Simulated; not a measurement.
How YRh stores the work of compression

Computed with an electronic-structure code, DFT r2SCAN, scalar-relativistic, plane waves, PAW. (500 eV cutoff, 12×12×12 k-mesh, Gaussian smearing of 0.10 eV, no spin polarisation)

The relaxed crystal:

```
CELL_PARAMETERS angstrom
3.41661 0.00000 0.00000
0.00000 3.41661 0.00000
0.00000 0.00000 3.41661
ATOMIC_POSITIONS crystal
Y 0.50000 0.50000 0.50000
Rh 0.00000 0.00000 0.00000
```

Cell and atoms were relaxed at each target pressure within the start's symmetry (Pm-3m), at zero temperature; other phases can be more stable under pressure. H = E + PV with P the target; E is the free energy at the smearing used, whose derivative the pressure is, per atom and counted from zero pressure. The mesh named is that at zero pressure; some other pressures ran on another.

| P (GPa) | V (Å³/atom) | E − E0 (meV) | H − H0 (meV) |
| --- | --- | --- | --- |
| 0 | 19.941 | 0.0 | 0.0 |
| 1 | 19.771 | 0.5 | 123.9 |
| 4 | 19.301 | 7.8 | 489.7 |
| 12 | 18.302 | 56.8 | 1427.6 |
| 25 | 17.085 | 192.7 | 2858.6 |
| 50 | 15.494 | 556.3 | 5391.6 |
| 90 | 13.870 | 1249.4 | 9040.6 |

**Question.** Thermodynamics gives dH/dP = V along a relaxed path. Integrate V over P by the trapezoid rule and compare with the computed enthalpies.

**Answer.** With 1 eV/Å³ = 160.22 GPa, each step adds the mean volume times ΔP / 160.22:
```
P (GPa)  ∫V dP (meV) H − H0 (meV) difference (meV)
      1        123.9         123.9               0.0
      4        489.7         489.7               0.0
     12       1428.5        1427.6               0.9
     25       2864.2        2858.6               5.6
     50       5405.9        5391.6              14.3
     90       9071.4        9040.6              30.8
```

V(P) curves upward, so the trapezoid rule runs high; integrating a smooth curve through the same points (P as a polynomial of degree 4 in ln V) puts that excess at about 28.6 meV at 90 GPa, against the 30.8 meV found. What is left comes from the shape of V(P) between points this far apart, and from the mesh, the smearing and the stress tolerance.

**Question.** At 90 GPa, how much of the enthalpy change is stored energy and how much is the PV term?

**Answer.** E rises by 1249 meV/atom and PV is 90 × 13.870 / 160.22 = 7791 meV/atom, so PV makes 86 % of ΔH. So between rival structures at high pressure a small difference in volume can outweigh the difference in energy: 1 % of this volume is worth 77.9 meV/atom at this pressure.

**Question.** What bulk modulus do the lowest pressures give?

**Answer.** From the pressures that the runs reached, -1.00 GPa (20.113 Å³) and 1.00 GPa (19.771 Å³), B = −ΔP/Δln V = 2.00 / 0.0171 = 117 GPa, a mean over that range.

Time and hardware: 8 of the runs behind this (inputs of 2 atoms) took 18 to 49 s of wall time each (median 37 s), on one thread of Arm Neoverse V1 or Arm Neoverse V2. Among them: r2SCAN cell relaxation, 33 s. Launch command: `dft run input.yaml --threads 1 --pin off --max-ram 2560MiB --backend cpu --events-out ev --progress --plain --runs-dir out`. The hosts were shared, and the program was a development build.
